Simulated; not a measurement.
# AlRh: equation of state

Aim: scale the cell of AlRh up and down at fixed shape and fractional positions, and get the equilibrium volume and bulk modulus with PAW.

Method: DFT r²SCAN, scalar-relativistic.

### 1 The starting structure

Symmetry: Pm-3m, No. 221, cubic system. Conventional cell: a = 2.977 Å, b = 2.977 Å, c = 2.977 Å, α = 90.00°, β = 90.00°, γ = 90.00°. Al (site symmetry m-3m) is surrounded by 8 Rh at 2.58 Å. Rh (site symmetry m-3m) has 8 Al at 2.58 Å as nearest neighbours.

As a file:

```xyz
2
Lattice="2.9773 0.0000 0.0000 0.0000 2.9773 0.0000 0.0000 0.0000 2.9773" Properties=species:S:1:pos:R:3 pbc="T T T"
Al    0.0000    0.0000    0.0000
Rh    1.4887    1.4887    1.4887
```

Structure from a Materials Project entry, not relaxed further.

Atoms are numbered in the order of the input: Al1, Rh2.

### 2 Volume × 0.95, PAW

input.yaml reads:

```yaml
crystal:
  lattice:
    - [2.9268496267, 0.0, 0.0]
    - [0.0, 2.9268496267, 0.0]
    - [0.0, 0.0, 2.9268496267]
  atoms:
    - { symbol: Al, position: [0.0, 0.0, 0.0] }
    - { symbol: Rh, position: [0.5, 0.5, 0.5] }
kpoints:
  mp_grid: { grid: [11, 11, 11] }
scf:
  occupations: { method: fermi_dirac, width: 0.03 }
hamiltonian:
  xc: r2scan
  pseudopotentials: { kind: paw }
output:
  forces: true
  stress: true
  eigenvalues: true
  efg: { contact_densities: true }
```

Launch:

```sh
$ dft run input.yaml --threads 1 --pin off --max-ram 2048MiB --backend cpu --events-out ev --progress --plain --runs-dir out
```

Standard output (excerpt; [...] marks lines left out):

```text
Rh: output.efg is read without spin–orbit coupling, which moves field gradients at and beside such atoms by some per cent and up to a factor of two; PAW files take it under magnetization.noncollinear and magnetization.spin_orbit
[...]
Pseudopotentials: kind: paw
Pseudopotential: Al, paw, valence charge 3, recommended cutoff 500 eV (meta_gga)
Pseudopotential: Rh, paw, valence charge 17, recommended cutoff 500 eV (meta_gga)
Functional definition: r2SCAN
[...]
Crystal: 2 atoms, lattice volume = 25.073 Å³
Basis set: ecut = 500 eV, 619 PW (Γ), exchange–correlation on 96×96×96 points (64 copies of the dense FFT grid, shifted against one another)
Bands: 14, of which v1, the nominal top of the filled ones, is band 10 counted from 1 (9 counted from 0)
Symmetry: 48 space group operations
Space group: Pm-3m (ITA 221), of the structure as read, at distance tolerance 2.9e-5 Å
k-points: 56 of 1331
[...]
SCF iter   1: F=—  HF=-6957.944687 eV  |F-HF|=—  |Δ(HF+E_count)|=         —  Δρ=7.64e-3  dr2=1.10e-2  dr2_τ=2.85e-2  ethr=1.77e-3  ⟨swp⟩=5.6  Hψ=4104  notcnv=0
[...]
SCF iter   6: F=-6957.966395 eV  HF=-6957.966395 eV  |F-HF|=1.01e-8  |Δ(HF+E_count)|=   1.69e-6  Δρ=2.15e-5  dr2=6.54e-8  dr2_τ=5.83e-9  ethr=5.00e-10  ⟨swp⟩=3.4  Hψ=3353  notcnv=0
[...]
SCF converged after 6 iterations
Free energy (F): -6957.966395 eV
[...]
E sigma→0 (E₀):  -6957.965267 eV
Entropy (-TS):   -0.002255 eV (-1.127 meV/atom)
Fermi energy:    18.272167 eV
[...]
--- Forces (eV/Å), atoms counted from 1 ---
  atom   1  Al    -0.00000000     0.00000000    -0.00000000
  atom   2  Rh     0.00000000    -0.00000000     0.00000000
[...]
--- Stress (GPa, compression-positive) ---
       12.519481      -0.000000       0.000000
       -0.000000      12.519481       0.000000
        0.000000       0.000000      12.519481
  P = ⅓ Tr σ = 12.5195 GPa (125.195 kbar)
--- Band table (eV; the first three rows and the last of 56) ---
  k-point 0: bands = ["-63.1838", "-30.2399", "-30.2399", "-30.2399", "6.3295", "12.5512", "12.5512", "16.1732", "16.1732", "16.1732", "23.7507", "23.7507", "23.7507", "28.2948"]
[...]
```

Run time: 4.7 s. Hardware: 1 thread, shared host.

Result: pressure 12.52 GPa; no gap.

### 3 Volume × 0.975, PAW

Changes to input.yaml since step 2:

```diff
@@ -2,5 +2,5 @@
   lattice:
-    - [2.9268496267, 0.0, 0.0]
-    - [0.0, 2.9268496267, 0.0]
-    - [0.0, 0.0, 2.9268496267]
+    - [2.9523017705, 0.0, 0.0]
+    - [0.0, 2.9523017705, 0.0]
+    - [0.0, 0.0, 2.9523017705]
   atoms:
```

Launch:

```sh
$ dft run input.yaml --threads 1 --pin off --max-ram 2048MiB --backend cpu --events-out ev --progress --plain --runs-dir out
```

Standard output (excerpt; [...] marks lines left out):

```text
Rh: output.efg is read without spin–orbit coupling, which moves field gradients at and beside such atoms by some per cent and up to a factor of two; PAW files take it under magnetization.noncollinear and magnetization.spin_orbit
[...]
[... 4 set-up lines as earlier in the session ...]
[...]
Crystal: 2 atoms, lattice volume = 25.733 Å³
Basis set: ecut = 500 eV, 619 PW (Γ), exchange–correlation on 96×96×96 points (64 copies of the dense FFT grid, shifted against one another)
Bands: 14, of which v1, the nominal top of the filled ones, is band 10 counted from 1 (9 counted from 0)
[... 1 set-up line as earlier in the session ...]
Space group: Pm-3m (ITA 221), of the structure as read, at distance tolerance 3.0e-5 Å
k-points: 56 of 1331
[...]
SCF iter   6: F=-6958.004040 eV  HF=-6958.004040 eV  |F-HF|=1.25e-8  |Δ(HF+E_count)|=   1.71e-6  Δρ=2.18e-5  dr2=7.34e-8  dr2_τ=5.77e-9  ethr=5.00e-10  ⟨swp⟩=3.3  Hψ=3447  notcnv=0
[...]
SCF converged after 6 iterations
Free energy (F): -6958.004040 eV
[...]
E sigma→0 (E₀):  -6958.002931 eV
Entropy (-TS):   -0.002218 eV (-1.109 meV/atom)
Fermi energy:    17.689890 eV
[...]
--- Forces (eV/Å), atoms counted from 1 ---
  atom   1  Al     0.00000000     0.00000000     0.00000000
  atom   2  Rh     0.00000000    -0.00000000    -0.00000000
[...]
--- Stress (GPa, compression-positive) ---
        5.916385       0.000000      -0.000000
        0.000000       5.916385       0.000000
       -0.000000       0.000000       5.916385
  P = ⅓ Tr σ = 5.9164 GPa (59.164 kbar)
--- Band table (eV; the first three rows and the last of 56) ---
  k-point 0: bands = ["-63.6757", "-30.7338", "-30.7338", "-30.7338", "5.9676", "12.1873", "12.1873", "15.6622", "15.6622", "15.6622", "23.0881", "23.0881", "23.0881", "27.6126"]
[...]
```

Wall time 4.8 s (1 thread, shared host).

This run gives: pressure 5.92 GPa; no gap.

### 4 Volume × 1.025, PAW

Changes to input.yaml since step 3:

```diff
@@ -2,5 +2,5 @@
   lattice:
-    - [2.9523017705, 0.0, 0.0]
-    - [0.0, 2.9523017705, 0.0]
-    - [0.0, 0.0, 2.9523017705]
+    - [3.0019295567, 0.0, 0.0]
+    - [0.0, 3.0019295567, 0.0]
+    - [0.0, 0.0, 3.0019295567]
   atoms:
```

Launch:

```sh
$ dft run input.yaml --threads 1 --pin off --max-ram 2048MiB --backend cpu --events-out ev --progress --plain --runs-dir out
```

Standard output (excerpt; [...] marks lines left out):

```text
Rh: output.efg is read without spin–orbit coupling, which moves field gradients at and beside such atoms by some per cent and up to a factor of two; PAW files take it under magnetization.noncollinear and magnetization.spin_orbit
[...]
[... 4 set-up lines as earlier in the session ...]
[...]
Crystal: 2 atoms, lattice volume = 27.052 Å³
Basis set: ecut = 500 eV, 691 PW (Γ), exchange–correlation on 96×96×96 points (64 copies of the dense FFT grid, shifted against one another)
Bands: 14, of which v1, the nominal top of the filled ones, is band 10 counted from 1 (9 counted from 0)
[... 2 set-up lines as earlier in the session ...]
k-points: 56 of 1331
[...]
SCF iter   6: F=-6958.006362 eV  HF=-6958.006362 eV  |F-HF|=1.55e-8  |Δ(HF+E_count)|=   1.84e-6  Δρ=2.13e-5  dr2=7.78e-8  dr2_τ=4.74e-9  ethr=5.00e-10  ⟨swp⟩=3.3  Hψ=3349  notcnv=0
[...]
SCF converged after 6 iterations
Free energy (F): -6958.006362 eV
[...]
E sigma→0 (E₀):  -6958.005276 eV
Entropy (-TS):   -0.002172 eV (-1.086 meV/atom)
Fermi energy:    16.609050 eV
[...]
--- Forces (eV/Å), atoms counted from 1 ---
  atom   1  Al    -0.00000000     0.00000000     0.00000000
  atom   2  Rh     0.00000000     0.00000000    -0.00000000
[...]
--- Stress (GPa, compression-positive) ---
       -4.857910       0.000000       0.000000
        0.000000      -4.857910       0.000000
        0.000000       0.000000      -4.857910
  P = ⅓ Tr σ = -4.8579 GPa (-48.579 kbar)
--- Band table (eV; the first three rows and the last of 56) ---
  k-point 0: bands = ["-64.5904", "-31.6516", "-31.6516", "-31.6516", "5.3024", "11.5071", "11.5071", "14.7130", "14.7130", "14.7130", "21.8567", "21.8567", "21.8567", "26.3396"]
[...]
```

Wall time 4.8 s (1 thread, shared host).

In short: pressure -4.86 GPa; no gap.

### 5 Volume × 1.05, PAW

Changes to input.yaml since step 4:

```diff
@@ -2,5 +2,5 @@
   lattice:
-    - [3.0019295567, 0.0, 0.0]
-    - [0.0, 3.0019295567, 0.0]
-    - [0.0, 0.0, 3.0019295567]
+    - [3.0261397116, 0.0, 0.0]
+    - [0.0, 3.0261397116, 0.0]
+    - [0.0, 0.0, 3.0261397116]
   atoms:
```

Launch:

```sh
$ dft run input.yaml --threads 1 --pin off --max-ram 2048MiB --backend cpu --events-out ev --progress --plain --runs-dir out
```

Standard output (excerpt; [...] marks lines left out):

```text
Rh: output.efg is read without spin–orbit coupling, which moves field gradients at and beside such atoms by some per cent and up to a factor of two; PAW files take it under magnetization.noncollinear and magnetization.spin_orbit
[...]
[... 4 set-up lines as earlier in the session ...]
[...]
Crystal: 2 atoms, lattice volume = 27.712 Å³
Basis set: ecut = 500 eV, 739 PW (Γ), exchange–correlation on 96×96×96 points (64 copies of the dense FFT grid, shifted against one another)
Bands: 14, of which v1, the nominal top of the filled ones, is band 10 counted from 1 (9 counted from 0)
[... 2 set-up lines as earlier in the session ...]
k-points: 56 of 1331
[...]
SCF iter   7: F=-6957.977143 eV  HF=-6957.977143 eV  |F-HF|=4.55e-10  |Δ(HF+E_count)|=   2.09e-8  Δρ=2.58e-6  dr2=1.10e-9  dr2_τ=6.35e-11  ethr=4.38e-10  ⟨swp⟩=2.6  Hψ=2881  notcnv=0
[...]
SCF converged after 7 iterations
Free energy (F): -6957.977143 eV
[...]
E sigma→0 (E₀):  -6957.976062 eV
Entropy (-TS):   -0.002163 eV (-1.081 meV/atom)
Fermi energy:    16.106983 eV
[...]
--- Forces (eV/Å), atoms counted from 1 ---
  atom   1  Al    -0.00000000    -0.00000000     0.00000000
  atom   2  Rh     0.00000000     0.00000000     0.00000000
[...]
--- Stress (GPa, compression-positive) ---
       -9.231730       0.000000      -0.000000
       -0.000000      -9.231730       0.000000
       -0.000000       0.000000      -9.231730
  P = ⅓ Tr σ = -9.2317 GPa (-92.317 kbar)
--- Band table (eV; the first three rows and the last of 56) ---
  k-point 0: bands = ["-65.0159", "-32.0784", "-32.0784", "-32.0784", "4.9961", "11.1889", "11.1889", "14.2716", "14.2716", "14.2716", "21.2834", "21.2834", "21.2834", "25.7447"]
[...]
```

It took 5.2 s on 1 thread, shared host.

This run gives: pressure -9.23 GPa; no gap.

### 6 The equation of state

The rows at scale 1 come from earlier runs of the unscaled cell with the same settings.

| method | volume (Å³/atom) | F above the lowest (meV/atom) | pressure (GPa) |
| --- | --- | --- | --- |
| PAW | 12.536 | 24.9 | 12.52 |
| PAW | 12.866 | 6.1 | 5.92 |
| PAW | 13.196 | 0.0 | 0.16 |
| PAW | 13.526 | 5.0 | -4.86 |
| PAW | 13.856 | 19.6 | -9.23 |

### 7 What came out

| quantity | value |
| --- | --- |
| equilibrium volume (PAW) | 13.206 Å³/atom |
| bulk modulus (PAW) | 214 GPa |
| its pressure derivative (PAW) | 4.5 |

**Reading.** A third-order Birch-Murnaghan fit to the PAW pressures puts zero pressure at 13.21 Å³/atom, less than 0.1 % from the given cell, with a bulk modulus of 214 GPa. No thermal or zero-point expansion is included.
